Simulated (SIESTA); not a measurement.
# SrO under changes of volume

One of the cells (16.995 Å³/atom); the others are scaled copies at fixed shape and fractional positions:

```
Sr O
1.0
     3.55329    0.00000    0.00000
    -1.77664    3.07724    0.00000
     0.00000    0.00000    6.21730
Sr O
2 2
Direct
  0.66667 0.33333 0.75000
  0.33333 0.66667 0.25000
  0.00000 0.00000 0.50000
  0.00000 0.00000 0.00000
```

Measurements of this composition are mostly on another form, of space group No. 225.

| Property | Result |
| --- | --- |
| Program | SIESTA 5.4.2 |
| Functional | PBEsol |
| Potentials or basis | PseudoDojo 0.4 standard (PBEsol files) |
| Basis | DZP (energy shift 0.003 Ry; two zetas on semicore shells; d shell added on Sr) |
| Grid cutoff | 800 Ry |
| Energy shift | 0.003 Ry |
| k mesh | 9 × 9 × 5 |
| Occupations | fermi-dirac, width 0.05 eV |
| Spin | no spin polarisation |

| volume (Å³/atom) | energy over the lowest point (meV/atom) | pressure (GPa) | gap on the mesh (eV) |
| --- | --- | --- | --- |
| 15.976 | ? | ? | ? |
| 16.316 | 1.91 | 2.0 | 2.96 |
| 16.656 | 0.00 | -0.1 | 2.96 |
| 16.995 | 2.19 | -1.9 | 2.96 |
| 17.335 | 8.11 | -3.6 | 2.93 |
| 17.675 | 17.40 | -5.1 | 2.82 |
| 18.015 | 29.59 | -6.4 | 2.72 |

Question: What does the run at 15.976 Å³/atom give?

Answer: Energy over the lowest point 8.40 meV/atom; pressure 4.2 GPa; gap on the mesh 2.96 eV.

Worked out: A Birch-Murnaghan fit of order 3 (a polynomial in V^(-2/3)) to the other rows has its minimum at 16.64 Å³/atom with B0 = V·E''(V) = 96 GPa and B' = 4.5 at fixed shape and positions, which overstates the stiffness. It gives 8.50 meV/atom at 15.976 Å³/atom, against the run's 8.40, and -dE/dV = 4.3 GPa, against 4.2. A parabola through the other rows of the gap, of slope 3.83 eV per unit of ln V there, extrapolates to 2.89 eV, against the run's 2.96.

Energies are extrapolated to zero smearing.

Caveats: an odd mesh through Γ misses points on the zone boundary, where band edges often lie; the basis of atomic orbitals isn't converged, which shifts pressures, moduli and gaps. Spin-orbit coupling on Sr is left out.

Run times: 7 timed runs behind this (PBEsol single point; inputs of 4 atoms) took 58 to 75 s of wall time each (median 62 s), on one thread of Intel Xeon 6975P-C (Granite Rapids). Launch command of the longest: `siesta SrO.fdf > SrO.out 2>&1`. The hosts were shared with other jobs, which can slow a run.
